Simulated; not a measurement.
A crystal relaxed with r2SCAN in a plane-wave code has space group I-42d (No. 122) and a = 5.720 Å, c = 10.199 Å.

```
atom  site       x       y       z
  Mg    4b  0.5000  0.5000  0.0000
  Xx    4a  0.0000  0.0000  0.0000
   P    8d  0.7500  0.2927  0.3750
```

r2SCAN gives a direct gap of 1.62 eV at Γ. The HSE06 gap is direct at Γ: 2.00 eV. The PBE gap is direct at Γ: 1.35 eV. Meshes: r2SCAN 6×6×6, HSE06 4×4×4, PBE 6×6×6. r2SCAN's ε∞ is 7.6 along x and y, 7.9 along z.

Problem. Which element is Xx?
A. Pb
B. Si
C. Sn
D. Ge

Solution. B. Xx is Si: MgSiP₂ (I-42d) from a database structure. Mg is surrounded by 4 P at 2.54 Å; Si is surrounded by 4 P at 2.25 Å; P is surrounded by 2 Si at 2.25 Å and 2 Mg at 2.54 Å.

(Simulation; spin polarisation is off.)

The meshes of the hybrids are coarse, so their gaps aren't converged to the digits shown.

Run times: 8 timed runs behind this (inputs of 8 atoms) took 6.8 s to 5.4 min of wall time each (median 27 s), on 2 threads of AMD EPYC 7R13 (Zen 3), plus one NVIDIA H100 GPU for 2 of the runs. The hosts were shared, so the times are rough. The program was a development build.
